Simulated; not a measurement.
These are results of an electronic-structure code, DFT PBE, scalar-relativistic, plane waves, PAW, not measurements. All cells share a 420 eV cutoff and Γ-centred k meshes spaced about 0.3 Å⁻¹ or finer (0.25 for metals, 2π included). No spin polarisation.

These are static total energies at zero pressure.

Compare these two cells of InP, each relaxed at this level.

A. Space group P2 (No. 3), monoclinic, a = 3.215 Å, b = 6.334 Å, c = 5.523 Å, β = 106.5°. In on its first site is surrounded by 2 P at 2.87 Å and 4 In at 3.19–3.21 Å; In on its second site has 2 P at 2.82 Å and 4 In at 3.19–3.21 Å; P has 2 P at 2.19 Å and 2 In at 2.82–2.87 Å.

B. Space group P6_3/mmc (No. 194), hexagonal, a = 3.884 Å, c = 6.616 Å. In has 6 P at 2.79 Å; P has 6 In at 2.79 Å.

Question: Which form is favoured at zero pressure, and by what margin per atom?

Answer: B is lower, by 12 meV/atom. A has space group P2 (No. 3), 27.0 Å³/atom and no gap on its mesh; B has the nickel arsenide type, space group P6_3/mmc (No. 194), 21.6 Å³/atom and no gap. Counting P atoms around In (those within 1.25 times the shortest such distance or 1.15 times the sum of covalent radii), A has In 2 and B has In 6. A holds P–P chains (shortest 2.19 Å); in B the shortest P–P distance is 3.88 Å. The denser one is the lower, and pressure would at first widen the difference. Even the lower one lies +0.06 eV/atom against the reference forms of the elements (uncorrected), so neither is stable at this level. Both come from trial cells of a structure search. A cell as deposited in COD, relaxed alike to zinc blende type, F-43m, lies 0.30 eV/atom below the lower of the two.

For metals, differences of a few meV/atom aren't resolved. With atoms moved at random, A (by 76 meV/atom) fell into a lower structure and B came back.

Time and hardware: 3 of the runs behind this (PBE cell relaxation; inputs of 2 to 4 atoms) took 8.4 s to 6.4 min of wall time each, on one thread of Arm Neoverse V1. Launch command: `dft run input.yaml --threads 1 --pin off --max-ram 2560MiB --backend cpu --events-out ev --progress --plain --runs-dir out`. The hosts were shared, so the times are rough. The program was a development build.
